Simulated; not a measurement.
**Elastic constants of SrCd at 25 GPa (stress–strain coefficients): input and output**

The calculation used DFT PBEsol, scalar-relativistic, plane waves, PAW.

Launched with:
```bash
dft run input.yaml --threads 1 --pin off --max-ram 3072MiB --backend cpu --events-out ev --progress --plain --runs-dir out
```

Input (bare energies are in eV):
```yaml
crystal:
  lattice:
    - [3.5003059105, 0.0, 0.0]
    - [0.0, 3.5003059105, 0.0]
    - [0.0, 0.0, 3.5003059105]
  atoms:
    - { symbol: Sr, position: [0.5, 0.5, 0.5] }
    - { symbol: Cd, position: [0.0, 0.0, 0.0] }
basis:
  ecutwfc: 420
kpoints:
  mp_grid: { grid: [12, 12, 12] }
hamiltonian:
  xc: pbesol
scf:
  occupations: { method: fermi_dirac, width: 0.15 }
output:
  forces: true
  stress: true
  eigenvalues: true
elastic:
  mode: relaxed_ion
  amplitude: 0.005
```

From the output:
```
--- Elastic constants: 2 strain directions × 4 members + reference (group order 48) ---
  dense FFT box of the reference and of every strained cell: 24×24×24
  strains applied: 11, 23; error gains: componentwise 1.00 (the most a stress slope's error grows in a printed constant), spectral 1.73 (1 for all six strains in a standard setting)
  C = ∂σ_k/∂η_j (tension-positive GPa; Voigt order 11 22 33 23 13 12):
       128.005    115.616    115.616     -0.000     -0.000     -0.000
       115.616    128.005    115.616     -0.000     -0.000     -0.000
       115.616    115.616    128.005     -0.000     -0.000     -0.000
        -0.000     -0.000     -0.000     70.094      0.000      0.000
         0.000      0.000     -0.000      0.000     70.094      0.000
        -0.000     -0.000      0.000      0.000      0.000     70.094
  reference stress σ⁰ (GPa):    -24.990    -24.990    -24.990     -0.000     -0.000      0.000
  C* (energy form; C + prestress term) asymmetry max|C*_kj − C*_jk| = 4.263e-14 GPa — a small one proves nothing (zero by symmetry where the batch's group is 432, −43m or m−3m); a large one is finite-difference/SCF noise where every solve ...
  moduli (Voigt/Reuss/Hill, GPa): K = 119.75/119.75/119.75   G = 44.53/13.67/29.10   E = 80.77   ν = 0.388
  mechanically stable: yes (min eigenvalue of sym C = 12.39 GPa)
  strain η (Voigt 11):  stress-route row diagonal C_11 = 128.01 GPa, energy-path curvature d²(F+E_count+ΔE)/dδ²/Ω₀ = 128.00 GPa
    cells at ±δ against ±2δ: C11 128.01 and 128.04 GPa, apart by 0.02 % of the column's largest entry
         δ    σ_11 (GPa) F (eV) n_scf n_hpsi n_pw
    -1.000e-2     -26.2981      -11675.7725720       9   80672    856   relax 0 steps, max|allowed force component| 9.86e-32 eV/Å
    -5.000e-3     -25.6373      -11675.8073241       5   64436    860   relax 0 steps, max|allowed force component| 4.44e-31 eV/Å
     5.000e-3     -24.3571      -11675.8742228       5   64879    866   relax 0 steps, max|allowed force component| 3.55e-30 eV/Å
     1.000e-2     -23.7373      -11675.9064053       7   70882    874   relax 0 steps, max|allowed force component| 9.86e-32 eV/Å
  strain η (Voigt 23):  stress-route row diagonal C_44 = 70.09 GPa, energy-path curvature d²(F+E_count+ΔE)/dδ²/Ω₀ = 82.59 GPa
    cells at ±δ against ±2δ: C44 70.09 and 70.09 GPa, apart by 0.00 % of the column's largest entry
         δ    σ_23 (GPa) F (eV) n_scf n_hpsi n_pw
    -1.000e-2      -0.7009      -11675.8400965       8  122915    862   relax 0 steps, max|allowed force component| 7.89e-31 eV/Å
    -5.000e-3      -0.3505      -11675.8409255       3   88501    863   relax 0 steps, max|allowed force component| 7.89e-31 eV/Å
     5.000e-3       0.3505      -11675.8409255       3   89194    863   relax 0 steps, max|allowed force component| 6.31e-30 eV/Å
     1.000e-2       0.7009      -11675.8400965       7  104388    862   relax 0 steps, max|allowed force component| 1.97e-30 eV/Å
```

The run took 76 s on 1 thread of Arm Neoverse V2 (shared host), peak memory 0.49 GiB.

In a metal, frequencies and elastic constants depend on the k mesh and the smearing, soft modes and shear constants most. Other phases may be more stable at this pressure.

The least eigenvalue is 12.4 GPa; in a metal on this mesh the verdict on stability isn't firm within about 20 GPa or a tenth of the bulk modulus.